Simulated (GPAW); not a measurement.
Runs of GPAW 26.7.0 on Sn. It takes space group I4_1/amd (No. 141, tetragonal). The conventional cell has a = 5.880 Å, b = 5.880 Å, c = 3.199 Å, α = 90.00°, β = 90.00°, γ = 90.00°. Sn (site symmetry -4m2) is surrounded by 6 Sn at 3.05 to 3.20 Å. 

```tsv
task	level	potentials or basis	cell	k mesh	cutoff (eV)	smearing	maxiter	fermi k mesh	optimizer	fmax	max steps	gap on the mesh (eV)	pressure (GPa)	relaxed volume (Å³/atom)
single point	PBE	GPAW PAW data sets (gpaw-data 1.2.1), pw	as given	9 × 9 × 9	600	gaussian 0.024 eV	150	-	-	-	-	none	1.1	-
Fermi surface	PBEsol	PAW data sets generated in the run's folder for this functional, pw	as given	9 × 9 × 9	600	fermi-dirac 0.05 eV	150	14 × 14 × 14	-	-	-	none	-1.7	-
single point	LDA	the program's PAW data sets (release 1.2.1) made for this functional, pw	as given	8 × 8 × 8	500	fermi-dirac 0.05 eV	120	-	-	-	-	none	(b)	-
single point	PBE	GPAW PAW data sets (gpaw-data 1.2.1), pw	as given	9 × 9 × 9	600	gaussian 0.025 eV	150	-	-	-	-	none	1.1	-
relaxation of cell and atoms	rSCAN	GPAW PAW data sets (gpaw-data 1.2.1), pw	relaxed	7 × 7 × 7	600	fermi-dirac 0.05 eV	150	-	BFGS	0.02 eV/Å	60	none	0.0	27.51
relaxation of cell and atoms	MS2	GPAW PAW data sets (gpaw-data 1.2.1), pw	relaxed	7 × 7 × 7	600	fermi-dirac 0.05 eV	150	-	BFGS	0.05 eV/Å	60	none	0.0	26.47
band structure	revPBE	the program's PAW data sets (release 1.2.1) made for this functional, pw	as given	9 × 9 × 9	600	fermi-dirac 0.05 eV	150	-	-	-	-	-	(a)	-
single point	PBE	GPAW PAW data sets (gpaw-data 1.2.1), pw	as given	9 × 9 × 9	600	gaussian 0.02 eV	150	-	-	-	-	none	1.1	-
```

Alike in all rows: no spin polarisation.

Question: Fill in the values left out.

Answer: (a) 2.2; (b) -3.6.

Caveats: the real-space grid changes only in steps as the cell moves (some runs); the PAW data sets were made with another functional, which shifts forces and pressure a little (some runs); the cutoff is short for stress and forces, so pressures can be off by a GPa or more (some runs).

A k mesh can miss the band edges, and the runs leave out spin-orbit coupling on Sn.

A gap of «none» marks a metal or a gap under the smearing width.

Not every run made on this cell is shown here.

Run times: 8 timed runs behind this needed 27 s to 21 min of wall time each (median 72 s), on one thread of various AMD EPYC and Arm Neoverse processors. Among them: LDA single point, 27 s; PBE single point (3 runs), 50 to 51 s each; revPBE band structure, 92 s; MS2 cell relaxation, 13 min; rSCAN cell relaxation, 21 min. The times give a sense of scale, and aren't a controlled comparison. The hosts were shared with other jobs.
